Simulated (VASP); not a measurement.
**Rb3Sb: single point with PBE**

Rb3Sb:

```
Rb Sb
1.0
     0.00000    4.43159    4.43159
     4.43159    0.00000    4.43159
     4.43159    4.43159    0.00000
Rb Sb
3 1
Cartesian
  0.0000 0.0000 0.0000
  6.6474 6.6474 6.6474
  2.2158 2.2158 2.2158
  4.4316 4.4316 4.4316
```

The cell comes from a database or a generator and needn't be the stable form of this composition.

```json
{
 "Program": "VASP 6.6.1",
 "Task": "single point",
 "Functional": "PBE",
 "Potentials or basis": "VASP PAW PBE potentials, release 64 (Rb_sv, Sb)",
 "Cutoff": "520 eV",
 "k mesh": "4 × 4 × 4",
 "Occupations": "gaussian, width 0.1 eV",
 "Spin": "no spin polarisation",
 "Dipole correction": "no",
 "Further INCAR settings": "ALGO = Normal; EDIFF = 1e-07; NBANDS = 24"
}
```

* Pressure: 0.4 GPa
* Band gap on the k mesh: 0.51 eV, indirect (least direct gap 0.66 eV)

Levels at points of the mesh, in eV from the valence-band top:
```csv
k point,band 12,band 13,band 14,band 15,band 16,band 17,band 18,band 19,band 20,band 21
"(0.00, 0.00, 0.00)",-11.52,-7.19,-0.16,-0.16,-0.16,0.51,2.24,2.24,3.63,3.63
"(0.50, 0.00, 0.00)",-11.56,-7.01,-1.07,-0.22,-0.22,2.48,3.03,3.43,3.43,3.63
"(0.50, 0.50, 0.00)",-11.52,-6.99,-0.97,0.00,0.00,1.50,1.74,3.78,3.82,4.07
```

It took 48 s on 1 thread of Intel(R) Xeon(R) Platinum 8259CL CPU @ 2.50GHz (Skylake/Cascade Lake) (shared host), peak memory 0.32 GiB.

Caveat: spin-orbit coupling is left out, which moves the levels of the heavy elements. PBE gaps usually lie below the measured ones, often by a third to a half.
